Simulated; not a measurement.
**Ti: equation of state with LDA**

Crystal: Ti.

```
CELL_PARAMETERS angstrom
2.95000 0.00000 0.00000
-1.47500 2.55477 0.00000
0.00000 0.00000 4.68000
ATOMIC_POSITIONS crystal
Ti 0.66667 0.33333 0.75000
Ti 0.33333 0.66667 0.25000
```

| Item | Value |
| --- | --- |
| Program | unnamed code |
| Task | equation of state |
| Functional | LDA |
| Potentials or basis | built-in PAW |
| Cutoff | 420 eV |
| Density cutoff | 1680 eV |
| k mesh | 10 × 10 × 6 |
| Occupations | fermi-dirac, width 0.05 eV |
| Spin | no spin polarisation |

```json
{
 "Equilibrium volume": "16.09 Å³/atom (rough: see the caveat)",
 "Bulk modulus at fixed shape and positions": "126 GPa (rough)"
}
```

Energy against volume, from the lowest point:
| volume (Å³/atom) | energy (meV/atom) |
| --- | --- |
| 16.577 | 0.00 |
| 16.930 | 10.36 |
| 17.283 | 25.52 |
| 17.636 | 45.04 |
| 17.988 | 68.51 |
| 18.341 | 95.57 |
| 18.694 | 125.85 |

All runs of the series together: 4.6 s on 2 threads of Intel(R) Xeon(R) 6975P-C (Granite Rapids), with other jobs on the host.

Caveat: the minimum lies near or beyond the end of the volumes run; the cell was scaled at fixed shape and fractional positions, which overstates the stiffness of a crystal with free parameters, most of all of layers and chains.
